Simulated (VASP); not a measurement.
Write the native input for VASP 6.6.1 that does the following.

| Item | Value |
| --- | --- |
| Task | relaxation of cell and atoms |
| Functional | PBEsol |
| Dispersion | D4 |
| Potentials or basis | VASP PAW PBE potentials, release 64 (Ag, Ga_d, S) |
| Cutoff | 600 eV |
| k mesh | 5 × 5 × 5 |
| Occupations | fermi-dirac, width 0.05 eV |
| Spin | no spin polarisation |
| Further INCAR settings | ALGO = Normal; EDIFF = 1e-06; IBRION = 2; EDIFFG = -0.01; NSW = 60; ISIF = 3 |

The structure of GaAgS2 lies in POSCAR:

```
GaAgS2
1.0
   -2.8770000000      2.8770000000      5.1475000000
    2.8770000000     -2.8770000000      5.1475000000
    2.8770000000      2.8770000000     -5.1475000000
Ag Ga S
2 2 4
Direct
    0.7500000000      0.2500000000      0.5000000000
    0.0000000000      0.0000000000      0.0000000000
    0.2500000000      0.7500000000      0.5000000000
    0.5000000000      0.5000000000      0.0000000000
    0.1790000000      0.6250000000      0.0540000000
    0.8750000000      0.8210000000      0.4460000000
    0.5710000000      0.1250000000      0.9460000000
    0.3750000000      0.4290000000      0.5540000000
```

These files were run (other wordings do the same):

INCAR

```
SYSTEM = GaAgS2
PREC = Accurate ; ENCUT = 600
EDIFF = 1E-6 ; ISMEAR = -1
SIGMA = 0.05 ; LREAL = .FALSE.
LASPH = .TRUE. ; NELM = 60
ALGO = Normal ; ISIF = 3
LWAVE = .FALSE. ; LCHARG = .FALSE.
GGA = PS ; IVDW = 13
IBRION = 2 ; NSW = 60
EDIFFG = -0.01
```

KPOINTS

```
regular mesh
0
G
  5 5 5
  0 0 0
```

Potentials or basis: VASP PAW PBE potentials, release 64 (Ag, Ga_d, S).

Launch:

```sh
$ cat potpaw_PBE.64/Ag/POTCAR potpaw_PBE.64/Ga_d/POTCAR potpaw_PBE.64/S/POTCAR > POTCAR
$ mpirun -np 1 vasp_std > vasp.out
```

It gave:

```
Relaxed volume                         : 20.49 Å³/atom
Relaxed cell                           : a = 6.540 Å, b = 6.540 Å, c = 6.540 Å, α = 129.15°, β = 129.15°, γ = 74.77°
Space group after relaxing (to 0.05 Å) : I-42d (No. 122)
Energy gained by relaxing              : 42.5 meV/atom
Ionic steps                            : 13
Pressure after relaxing                : 0.0 GPa
Band gap on the k mesh                 : 1.02 eV, direct
Dispersion energy per atom             : -0.228 eV
```

Caveat: the PAW data sets were made with another functional, which shifts forces and pressure a little.

It took 23 min on 1 thread of Intel(R) Xeon(R) Platinum 8559C (Emerald Rapids), on a shared host, peak memory 0.52 GiB.
